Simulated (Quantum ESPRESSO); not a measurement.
# SiC (Moissanite 3C) (F-43m) in Quantum ESPRESSO: settings compared, part 2 of 2

Quantum ESPRESSO 7.5. Earlier steps stand in the parts before.

### 3 Phonons, PBE

Contents of pw.in:

```
&CONTROL
  calculation = 'scf'
  prefix = 'pwscf'
  outdir = './tmp'
  pseudo_dir = './pseudo'
  tprnfor = .true.
  tstress = .true.
  disk_io = 'low'
/
&SYSTEM
  ibrav = 0
  nat = 2
  ntyp = 2
  ecutwfc = 45
  ecutrho = 360
  nbnd = 9
  occupations = 'smearing'
  smearing = 'fd'
  degauss = 0.00367493
/
&ELECTRONS
  conv_thr = 4d-10
  electron_maxstep = 120
  mixing_beta = 0.5
/
ATOMIC_SPECIES
Si    28.0850 si_pbe_v1.uspp.F.UPF
C     12.0110 c_pbe_v1.2.uspp.F.UPF
CELL_PARAMETERS angstrom
   0.0000000000    2.1790000000    2.1790000000
   2.1790000000    0.0000000000    2.1790000000
   2.1790000000    2.1790000000    0.0000000000
ATOMIC_POSITIONS crystal
Si     0.0000000000    0.0000000000    0.0000000000
C      0.7500000000    0.7500000000    0.7500000000
K_POINTS automatic
6 6 6 1 1 1
```

Contents of relax.in:

```
&CONTROL
  calculation = 'vc-relax'
  prefix = 'pwscf'
  outdir = './tmp'
  pseudo_dir = './pseudo'
  tprnfor = .true.
  tstress = .true.
  disk_io = 'low'
  nstep = 40
  forc_conv_thr = 0.0001
  etot_conv_thr = 1d-06
/
&SYSTEM
  ibrav = 0
  nat = 2
  ntyp = 2
  ecutwfc = 45
  ecutrho = 360
  nbnd = 9
  occupations = 'smearing'
  smearing = 'fd'
  degauss = 0.00367493
/
&ELECTRONS
  conv_thr = 4d-10
  electron_maxstep = 120
  mixing_beta = 0.5
/
&IONS
  ion_dynamics = 'bfgs'
/
&CELL
  cell_dynamics = 'bfgs'
  press = 0
  press_conv_thr = 0.2
/
ATOMIC_SPECIES
Si    28.0850 si_pbe_v1.uspp.F.UPF
C     12.0110 c_pbe_v1.2.uspp.F.UPF
CELL_PARAMETERS angstrom
   0.0000000000    2.1790000000    2.1790000000
   2.1790000000    0.0000000000    2.1790000000
   2.1790000000    2.1790000000    0.0000000000
ATOMIC_POSITIONS crystal
Si     0.0000000000    0.0000000000    0.0000000000
C      0.7500000000    0.7500000000    0.7500000000
K_POINTS automatic
6 6 6 1 1 1
```

Contents of scf2.in:

```
&CONTROL
  calculation = 'scf'
  prefix = 'pwscf'
  outdir = './tmp'
  pseudo_dir = './pseudo'
  tprnfor = .true.
  tstress = .true.
  disk_io = 'low'
/
&SYSTEM
  ibrav = 0
  nat = 2
  ntyp = 2
  ecutwfc = 45
  ecutrho = 360
  nbnd = 9
  occupations = 'fixed'
/
&ELECTRONS
  conv_thr = 1d-13
  electron_maxstep = 120
  mixing_beta = 0.5
  startingpot = 'file'
  startingwfc = 'file'
/
ATOMIC_SPECIES
Si    28.0850 si_pbe_v1.uspp.F.UPF
C     12.0110 c_pbe_v1.2.uspp.F.UPF
CELL_PARAMETERS angstrom
   0.0000000000    2.1890589515    2.1890589515
   2.1890589515    0.0000000000    2.1890589515
   2.1890589515    2.1890589515    0.0000000000
ATOMIC_POSITIONS crystal
Si     0.0000000000    0.0000000000    0.0000000000
C      0.7500000000    0.7500000000    0.7500000000
K_POINTS automatic
6 6 6 1 1 1
```

Contents of ph.in:

```
phonons of SiC
&INPUTPH
  prefix = 'pwscf'
  outdir = './tmp'
  tr2_ph = 1d-18
  fildyn = 'dyn'
  niter_ph = 90
  alpha_mix(1) = 0.7
  epsil = .true.
/
0.0000000000 0.0000000000 0.0000000000
```

Contents of dynmat.in:

```
&INPUT
  fildyn = 'dyn'
  asr = 'crystal'
  lperm = .true.
  filout = 'dynmat.disp'
  fileig = 'dynmat.eig'
/
```

Contents of dynmat_lo.in:

```
&INPUT
  fildyn = 'dyn'
  asr = 'crystal'
  filout = 'dynmat_lo.disp'
  fileig = 'dynmat_lo.eig'
  q(1) = 0
  q(2) = 0
  q(3) = 1
/
```

Potentials or basis: GBRV 1.5 PBE.

The run is started by

```
$ OMP_NUM_THREADS=1 pw.x -in pw.in > pw.out
$ OMP_NUM_THREADS=1 pw.x -in relax.in > relax.out
$ OMP_NUM_THREADS=1 pw.x -in scf2.in > scf2.out
$ OMP_NUM_THREADS=1 ph.x -in ph.in > ph.out
$ OMP_NUM_THREADS=1 dynmat.x -in dynmat.in > dynmat.out
$ OMP_NUM_THREADS=1 dynmat.x -in dynmat_lo.in > dynmat_lo.out
```

pw.out:

```text
This program is part of the open-source Quantum ESPRESSO suite
     for quantum simulation of materials; please cite
[... 9 lines left out ...]
     --------------------
     sticks:   dense  smooth     PW     G-vecs:    dense   smooth      PW
     Sum         847     421    139                16145     5769    1067

     Using Slab Decomposition

     bravais-lattice index     =            0
     lattice parameter (alat)  =       5.8233  a.u.
     unit-cell volume          =     139.6363 (a.u.)^3
     number of atoms/cell      =            2
     number of atomic types    =            2
     number of electrons       =         8.00
     number of Kohn-Sham states=            9
     kinetic-energy cutoff     =      45.0000  Ry
     charge density cutoff     =     360.0000  Ry
     scf convergence threshold =      4.0E-10
     mixing beta               =       0.5000
     number of iterations used =            8  plain     mixing
     Exchange-correlation= SLA  PW   PBE  PBE
                           (   1   4   3   4   0   0   0)

[... 150 lines left out ...]
    23.2206
[... 73 lines left out ...]
    -1.1599   2.0286   5.7905   6.3750  11.3006  14.2739  22.9979  23.0142
    23.9548

          k =-0.5303 0.1768-0.0589 (   714 PWs)   bands (ev):

    -2.1723   3.1491   5.5368   6.5440  13.0550  16.1305  19.7611  21.7863
    23.3604

          k =-0.4125 0.0589 0.0589 (   712 PWs)   bands (ev):
[... 51 lines left out ...]
    -2.0469   1.4504   6.3720   7.9445  14.6106  17.1936  18.0046  20.6279
    24.1444

     the Fermi energy is    10.3150 ev

!    total energy              =     -21.11725852 Ry
     estimated scf accuracy    <          4.5E-11 Ry
     smearing contrib. (-TS)   =      -0.00000000 Ry
     internal energy E=F+TS    =     -21.11725852 Ry

     The total energy is F=E-TS. E is the sum of the following terms:
     one-electron contribution =       5.60004466 Ry
     hartree contribution      =       2.33457972 Ry
     xc contribution           =      -8.12066113 Ry
     ewald contribution        =     -20.93122177 Ry

     convergence has been achieved in   8 iterations

     Forces acting on atoms (cartesian axes, Ry/au):

     atom    1 type  1   force =     0.00000000    0.00000000   -0.00000000
     atom    2 type  2   force =    -0.00000000   -0.00000000    0.00000000

     Total force =     0.000000     Total SCF correction =     0.000000

     Computing stress (Cartesian axis) and pressure

          total   stress  (Ry/bohr**3)                   (kbar)     P=       30.26
   0.00020570  -0.00000000  -0.00000000           30.26       -0.00       -0.00
  -0.00000000   0.00020570  -0.00000000           -0.00       30.26       -0.00
  -0.00000000  -0.00000000   0.00020570           -0.00       -0.00       30.26

=------------------------------------------------------------------------------=
   JOB DONE.
=------------------------------------------------------------------------------=
```

What came out:

| Property | Result |
| --- | --- |
| Free energy | -287.3178 eV |
| Relaxed volume | 10.49 Å³/atom |
| Relaxed cell | a = 3.096 Å, b = 3.096 Å, c = 3.096 Å, α = 60.00°, β = 60.00°, γ = 60.00° |
| Space group after relaxing (to 0.05 Å) | F-43m (No. 216) |
| Pressure after relaxing | 0.0 GPa |
| Electronic dielectric tensor (diagonal) | 6.99 |
| Born charges (mean of the diagonal) | Si +2.71; C -2.71 e |
| Highest phonon frequency at Γ, LO-TO splitting left out | 776 cm⁻¹ |
| Static dielectric tensor (diagonal) | 10.38 |

The path:
```tsv
step	energy change (eV)	largest force (eV/Å)	pressure (GPa)	volume (Å³)
1	0.0000	0.0000	3.03	20.69
2	-0.0027	0.0000	-0.33	21.01
3	-0.0027	0.0000	-0.01	20.98
4	-0.0027	0.0000	0.00	20.98
```

Final structure:
```cif
data_structure
_symmetry_space_group_name_H-M 'P 1'
_symmetry_Int_Tables_number 1
_cell_length_a 3.0958
_cell_length_b 3.0958
_cell_length_c 3.0958
_cell_angle_alpha 60.000
_cell_angle_beta 60.000
_cell_angle_gamma 60.000
_cell_volume 20.98
loop_
_atom_site_label
_atom_site_type_symbol
_atom_site_fract_x
_atom_site_fract_y
_atom_site_fract_z
_atom_site_occupancy
Si1 Si 0.00000 0.00000 0.00000 1
C1 C 0.75000 0.75000 0.75000 1
```

Phonon frequencies in cm⁻¹ (negative: imaginary):
```csv
q point,frequencies
"(0.000, 0.000, 0.000)",3 3 3 776 776 776
```

Electronic dielectric tensor:
```
6.99 0.00 0.00
0.00 6.99 0.00
0.00 0.00 6.99
```

Born effective charge tensors (e):
atom 1, Si
```
2.71 0.00 0.00
0.00 2.71 0.00
0.00 0.00 2.71
```
atom 2, C
```
-2.71  0.00  0.00
 0.00 -2.71  0.00
 0.00  0.00 -2.71
```

Optical modes at Γ, degenerate ones joined, polar ones without the macroscopic field:
| cm⁻¹ | components | symmetry | active in | IR intensity, summed ((D/Å)²/amu) |
| --- | --- | --- | --- | --- |
| 776 | 3 | T2 | IR and Raman | 60.37 |

Zone-centre frequencies without and with the macroscopic field along z (cm⁻¹):
```tsv
	optical modes in rising order
without	776 776 776
with the field	776 776 946
```

Static dielectric tensor, electrons and zone-centre modes:
```
10.38  0.00  0.00
 0.00 10.38  0.00
 0.00  0.00 10.38
```

### 4 Against experiment

Step 2. Against the measured high-frequency dielectric constant of SiC, 6.49 (quoted in “Infrared properties of SiC particles”, 1999, arxiv:astro-ph/9903031), the calculated 6.92 is off by +6.7 %.

Step 3. Against the measured high-frequency dielectric constant of SiC, 6.49 (quoted in “Infrared properties of SiC particles”, 1999, arxiv:astro-ph/9903031), the calculated 6.99 is off by +7.7 %.
